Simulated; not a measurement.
Runs of the program on TaRu. The structure is cubic, space group Pm-3m (No. 221). The conventional cell has a = 3.187 Å, b = 3.187 Å, c = 3.187 Å, α = 90.00°, β = 90.00°, γ = 90.00°. Around Ta (site symmetry m-3m) lie 8 Ru at 2.76 Å. Around Ru (site symmetry m-3m) lie 8 Ta at 2.76 Å.

```tsv
task	level	cutoff (eV)	pressure (GPa)	V0 of scaled cells (Å³/atom)	B0 (GPa)
band structure	PBEsol	271	-10.6	-	-
equation of state	r2SCAN	-	-	15.72	267
equation of state	PBEsol	-	-	(a)	(b)
band structure	LDA	271	-15.7	-	-
```

Alike in all rows: potentials or basis all-electron LAPW, scalar-relativistic; no spin polarisation; cell as given; k mesh 8 × 8 × 8; smearing fermi-dirac 0.05 eV; basis error allowed 0.001 eV/atom.

**Question.** Fill in the values left out.

**Answer.** (a) 15.51; (b) 271.

Not every run made on this cell is shown here.

Run times: 4 timed runs behind this (inputs of 2 atoms) took 24 s to 2.7 min of wall time each, on one thread of Intel Xeon at 2.7 GHz. The hosts were shared, and the program was a development build.
